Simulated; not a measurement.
The cell is CdCl2 (started from an entry of an open crystallographic database); cell and atoms were relaxed with r2SCAN+rVV10. It is trigonal, R-3m (No. 166); conventional cell a = 3.833 Å, c = 17.462 Å, 24.68 Å³ an atom. Cd has 6 Cl at 2.64 Å; Cl has 3 Cd at 2.64 Å.

```yaml
crystal:
  lattice:
    - [1.91643, 1.10645, 5.82054]
    - [-1.91643, 1.10645, 5.82054]
    - [0.00000, -2.21291, 5.82054]
  atoms:
    - { symbol: Cd, position: [0.00000, 0.00000, 0.00000] }
    - { symbol: Cl, position: [0.25113, 0.25113, 0.25113] }
    - { symbol: Cl, position: [0.74887, 0.74887, 0.74887] }
```

The questions ask for values computed with a PAW code on this geometry. No magnetic order and no zero-point or thermal motion.

Given (8×8×8 mesh): PBE gives an indirect gap of 3.52 eV, from F to Γ; the least direct gap is 3.73 eV at Γ.

(1) Estimate the gap with LDA on 8×8×8.

(2) What does PBE+SOC give for the gap (8×8×8 mesh)?

(3) Estimate the gap with DDH-PBE0 on 6×6×6.

(4) How does the gap change from PBE to Hartree-Fock (6×6×6)?

(5) Order these levels by the gap that they give, smallest first.
A. r2SCAN
B. LDA
C. PBE0
D. DDH-PBE0
E. HSE06
F. PBE
G. Hartree-Fock

(6) Roughly how does the cost of the LDA run (8×8×8) compare with r2SCAN's (8×8×8)?

(7) What are ε∞ and the Born charges with r2SCAN?

(8) Going by these computed values, what does each step up buy?

Results:

(1) The LDA gap is indirect, 3.18 eV (F to Γ), below the direct gap of 3.39 eV at Γ. The gap differs by -0.34 eV from PBE's.

(2) With PBE+SOC the valence top lies at F and the conduction bottom at Γ, 3.51 eV higher; the smallest vertical gap, at Γ, is 3.70 eV. The gap differs by -0.01 eV from PBE's.

(3) With DDH-PBE0 the valence top lies at F and the conduction bottom at Γ, 5.97 eV higher; the smallest vertical gap, at Γ, is 6.18 eV. The share of exact exchange is 0.287. The gap differs by +2.45 eV from PBE's.

(4) Hartree-Fock gives an indirect gap of 12.48 eV, from Γ–S₀ (0.48 of the way from Γ) to Γ; the least direct gap is 12.67 eV at Γ. The gap differs by +8.96 eV from PBE's.

(5) B (3.18 eV), F (3.52 eV), A (4.16 eV), E (4.92 eV), C (5.64 eV), D (5.97 eV), G (12.48 eV).

(6) About 0.5 times as much (7 core-seconds against 14 core-seconds, on 2 threads of Intel(R) Xeon(R) Platinum 8488C (Sapphire Rapids), with other jobs on the host).

(7) ε∞: 3.45 along x and y, 2.93 along z. Born charges, averaged over directions: Cd +2.28, Cl -1.14 e.

(8) r2SCAN covers 46 % of the step from PBE to HSE06, while HSE06 needs about 30 times r2SCAN's cost (on a coarser mesh). For gaps to 0.1 eV, spin-orbit coupling (up to 0.02 eV here) can be left out. All these functionals give a gap of the same kind, indirect.

Only the levels marked +SOC include spin-orbit coupling.

The meshes of the hybrids are coarse, so their gaps aren't converged to the digits shown.
